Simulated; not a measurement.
Clean, relaxed (111) surface of InAs, space group F-43m (No. 216) (top face towards +c; atoms held fixed, by place in the list: 1, 2, 3):

```yaml
crystal:
  lattice:
    - [4.30449, 0.00000, 0.00000]
    - [-2.15224, 3.72780, 0.00000]
    - [0.00000, 0.00000, 24.90785]
  atoms:
    - { symbol: As, position: [0.00000, 0.00000, 0.34126] }
    - { symbol: In, position: [0.33333, 0.66667, 0.37653] }
    - { symbol: As, position: [0.33333, 0.66667, 0.48236] }
    - { symbol: In, position: [0.66667, 0.33333, 0.51520] }
    - { symbol: As, position: [0.66667, 0.33333, 0.62603] }
    - { symbol: In, position: [0.00000, 0.00000, 0.65633] }
```

All numbers below come from an electronic-structure code, DFT PBEsol, scalar-relativistic, plane waves, PAW. Cutoff 420 eV; k points 9×9×1 on the computed 6-atom cell (Γ-centred); Gaussian smearing, width 0.10 eV; no spin polarisation. A dipole correction removes the field between periodic images along c.

The adsorption energy is E(slab + adsorbate) − E(slab) − E(free adsorbate, spin-polarised where open-shell). With the adsorbate the cell is lengthened along c to keep the vacuum.

Task: CO is put at the hollow (As-As-As) at (0.33, 0.67), 0.4 Å under the top layer site, one adsorbate per 16.0 Å². What structure does it relax to?

Result: E_ads = -0.23 eV. Contacts: C–In 3.15 Å. Bonds within the adsorbate: C–O 1.14 Å.

```yaml
crystal:
  lattice:
    - [4.30449, 0.00000, 0.00000]
    - [-2.15224, 3.72780, 0.00000]
    - [0.00000, 0.00000, 28.05785]
  atoms:
    - { symbol: As, position: [0.00000, 0.00000, 0.30295] }
    - { symbol: In, position: [0.33333, 0.66667, 0.33426] }
    - { symbol: As, position: [0.33333, 0.66667, 0.42821] }
    - { symbol: In, position: [0.66667, 0.33333, 0.45813] }
    - { symbol: As, position: [0.66667, 0.33333, 0.55455] }
    - { symbol: In, position: [0.00000, 0.00000, 0.58371] }
    - { symbol: C, position: [0.33333, 0.66667, 0.65299] }
    - { symbol: O, position: [0.33333, 0.66667, 0.69375] }
```

Each end is the local minimum or symmetric point that its start leads to. This ideal cut is polar: the work functions of its two faces differ by 2.3 eV. Real polar faces reconstruct or get covered, and then bind electron donors or acceptors far more weakly. The slab is only 7.9 Å thick, so the energies aren't converged with thickness.

For at least one of the starts the bottom face's work function also shifts by over 0.1 eV: the slab is too thin to screen the adsorbate, so the work functions aren't converged with thickness.

Wall times, where recorded: PBEsol cell relaxation (2 atoms), 39 s on one thread; PBEsol relaxation (4 runs, 2 to 8 atoms), 42 s to 4.2 min each on 1 to 4 threads. They ran on Intel Xeon Platinum 8259CL (Skylake/Cascade Lake) or Intel Xeon at 2.5 GHz (Skylake/Cascade Lake), where recorded. Launch command of the longest: `dft run input.yaml --threads 2 --pin off --max-ram 6144MiB --backend cpu --events-out ev --progress --plain --runs-dir out`. This isn't a like-for-like benchmark. Some hosts were shared, so the times are rough. The program was a development build.
